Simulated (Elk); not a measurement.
Eigenvalues along a path: LaSb, speed of light × 3

```xyz
2
Lattice="0.0000 3.2450 3.2450 3.2450 0.0000 3.2450 3.2450 3.2450 0.0000" Properties=species:S:1:pos:R:3 pbc="T T T"
La    0.0000    0.0000    0.0000
Sb    3.2450    3.2450    3.2450
```

The cell is entry 1537613 of the Crystallography Open Database, unrelaxed.

All numbers are LDA results (scalar-relativistic) from Elk 11.2.3 (with local patches), with a Γ-centred 8×8×8 k mesh, Fermi–Dirac smearing of 0.054 eV, R·Kmax = 7.5, lmax = 8, sphere radii La 3.02, Sb 2.80 bohr, no spin polarisation. Methods: all-electron APW+lo with Dirac cores.

This run: speed of light scaled by 3.

The speed of light is scaled for the sake of the experiment; factors under 1 make relativity stronger than in nature.

Spin–orbit coupling is left out of the bands (the Dirac cores keep it), which matters for the heavy atoms. Elk's basis wasn't converged run by run.

Path points, in fractions of the reciprocal vectors: Γ (0.000, 0.000, 0.000), X (0.500, 0.000, 0.500), U (0.625, 0.250, 0.625), K (0.375, 0.375, 0.750), L (0.500, 0.500, 0.500), W (0.500, 0.250, 0.750). The distance column jumps between branches of the path. Levels in eV from the Fermi level; bands 7 to 24, counted from the lowest band of the run. The gap is zero.

```
# k(1/Å) point b7 b8 b9 b10 b11 b12 b13 b14 b15 b16 b17 b18 b19 b20 b21 b22 b23 b24
0.000 Γ -14.85 -14.85 -14.85 -7.98 0.00 0.00 0.00 0.83 1.06 1.06 1.06 1.46 1.46 1.46 2.16 2.16 2.27 2.27
0.138 - -14.87 -14.86 -14.86 -7.90 -0.32 -0.05 -0.05 0.81 1.03 1.03 1.04 1.39 1.44 1.44 1.47 2.21 2.50 2.50
0.277 - -14.93 -14.88 -14.88 -7.71 -1.03 -0.14 -0.14 0.72 0.99 0.99 1.02 1.17 1.24 1.43 1.43 2.33 3.02 3.02
0.415 - -14.99 -14.90 -14.90 -7.49 -1.62 -0.22 -0.22 0.54 0.96 0.96 0.99 1.07 1.13 1.45 1.45 2.52 3.64 3.64
0.553 - -15.06 -14.93 -14.93 -7.36 -1.83 -0.25 -0.25 0.31 0.96 0.96 0.97 1.01 1.07 1.49 1.49 2.72 4.15 4.15
0.692 - -15.11 -14.95 -14.95 -7.37 -1.64 -0.23 -0.23 0.12 0.95 0.97 0.97 0.98 1.04 1.55 1.55 2.92 4.38 4.38
0.830 - -15.15 -14.97 -14.97 -7.44 -1.27 -0.20 -0.20 -0.01 0.93 0.96 0.98 0.98 1.02 1.60 1.60 3.07 4.36 4.36
0.968 X -15.16 -14.97 -14.97 -7.48 -1.08 -0.18 -0.18 -0.06 0.93 0.95 0.99 0.99 1.03 1.63 1.63 3.12 4.33 4.33
1.082 - -15.15 -14.99 -14.97 -7.44 -1.09 -0.52 -0.27 0.21 0.94 0.95 0.98 0.99 1.03 1.49 1.65 3.44 4.27 4.33
1.196 - -15.13 -15.03 -14.95 -7.33 -1.10 -0.99 -0.50 0.48 0.93 0.94 0.98 0.99 1.02 1.29 1.76 4.09 4.17 4.33
1.310 U -15.11 -15.07 -14.93 -7.17 -1.49 -1.10 -0.80 0.68 0.92 0.93 0.98 0.99 1.02 1.17 2.05 3.83 4.31 4.94
1.903 K -15.11 -15.07 -14.93 -7.17 -1.49 -1.10 -0.80 0.68 0.92 0.93 0.98 0.99 1.02 1.17 2.05 3.83 4.31 4.94
2.032 - -15.12 -15.07 -14.91 -7.00 -1.96 -1.09 -1.08 0.82 0.90 0.92 0.99 1.00 1.03 1.10 2.64 3.45 4.22 4.63
2.160 - -15.15 -15.02 -14.88 -6.91 -2.22 -1.26 -1.02 0.87 0.88 0.91 1.00 1.01 1.04 1.07 3.05 3.34 4.03 4.30
2.288 - -15.14 -14.97 -14.86 -6.98 -2.19 -1.28 -0.88 0.83 0.90 0.91 1.02 1.03 1.04 1.07 2.65 3.56 3.75 4.16
2.417 - -15.09 -14.93 -14.85 -7.18 -1.87 -1.14 -0.68 0.79 0.92 0.93 1.02 1.06 1.06 1.09 2.28 3.17 3.44 3.88
2.545 - -15.02 -14.90 -14.85 -7.46 -1.33 -0.85 -0.43 0.76 0.94 0.95 1.04 1.10 1.12 1.14 1.96 2.66 3.11 3.46
2.673 - -14.94 -14.87 -14.85 -7.72 -0.71 -0.47 -0.20 0.77 0.98 0.99 1.05 1.18 1.24 1.28 1.71 2.20 2.77 3.09
2.802 - -14.88 -14.86 -14.85 -7.91 -0.19 -0.13 -0.04 0.81 1.03 1.03 1.05 1.34 1.40 1.53 1.60 1.97 2.45 2.69
2.930 Γ -14.85 -14.85 -14.85 -7.98 0.00 0.00 0.00 0.83 1.06 1.06 1.06 1.46 1.46 1.46 2.16 2.16 2.27 2.27
3.070 - -14.88 -14.85 -14.85 -7.90 -0.20 -0.12 -0.12 0.81 1.03 1.03 1.06 1.30 1.44 1.44 1.78 1.78 2.39 3.04
3.210 - -14.97 -14.86 -14.86 -7.67 -0.76 -0.44 -0.44 0.78 0.97 0.97 1.06 1.14 1.23 1.23 1.98 1.98 2.56 4.03
3.349 - -15.07 -14.86 -14.86 -7.35 -1.48 -0.83 -0.83 0.77 0.93 0.93 1.06 1.08 1.10 1.10 2.38 2.38 2.79 5.12
3.489 - -15.17 -14.86 -14.86 -6.99 -2.14 -1.15 -1.15 0.80 0.91 0.91 1.04 1.04 1.05 1.06 2.87 2.87 3.12 6.16
3.629 - -15.25 -14.87 -14.87 -6.70 -2.62 -1.36 -1.36 0.82 0.90 0.90 1.02 1.02 1.05 1.06 3.32 3.32 3.61 5.26
3.769 L -15.27 -14.87 -14.87 -6.58 -2.80 -1.43 -1.43 0.83 0.90 0.90 1.01 1.01 1.05 1.06 3.51 3.51 4.11 4.59
3.883 - -15.26 -14.88 -14.87 -6.62 -2.72 -1.40 -1.40 0.84 0.90 0.90 1.01 1.01 1.05 1.06 3.37 3.50 4.05 4.84
3.997 - -15.24 -14.92 -14.88 -6.73 -2.52 -1.31 -1.31 0.84 0.89 0.91 1.00 1.01 1.04 1.06 3.15 3.40 3.97 5.31
4.111 - -15.20 -14.97 -14.90 -6.88 -2.23 -1.20 -1.18 0.84 0.88 0.93 0.98 1.01 1.04 1.08 3.01 3.18 4.04 5.53
4.225 - -15.15 -15.02 -14.93 -7.01 -1.89 -1.11 -1.07 0.84 0.86 0.94 0.97 1.01 1.03 1.09 2.98 3.01 4.17 5.26
4.339 - -15.10 -15.05 -14.97 -7.11 -1.60 -1.06 -1.03 0.84 0.84 0.96 0.97 1.01 1.03 1.11 2.99 3.02 4.29 4.63
4.453 W -15.07 -15.07 -14.99 -7.15 -1.46 -1.04 -1.04 0.83 0.83 0.96 0.96 1.01 1.02 1.11 3.04 3.04 4.33 4.35
4.574 - -15.10 -15.03 -14.99 -7.20 -1.29 -1.09 -0.93 0.74 0.89 0.95 0.97 1.00 1.02 1.15 2.46 3.61 4.22 4.33
4.695 - -15.13 -15.00 -14.98 -7.32 -1.10 -0.86 -0.74 0.55 0.92 0.95 0.98 0.99 1.02 1.25 1.99 3.90 4.03 4.33
4.816 - -15.15 -14.98 -14.98 -7.44 -1.09 -0.47 -0.39 0.25 0.93 0.95 0.98 0.98 1.02 1.45 1.71 3.43 4.26 4.33
4.937 X -15.16 -14.97 -14.97 -7.48 -1.08 -0.18 -0.18 -0.06 0.93 0.95 0.99 0.99 1.03 1.63 1.63 3.12 4.33 4.33
```

Run time: the Elk run behind this (2 atoms in its input) needed 25 s of wall time on one thread of Intel Xeon Platinum 8488C (Sapphire Rapids). Command: `OMP_NUM_THREADS=1 elk`. The host was shared with other jobs.
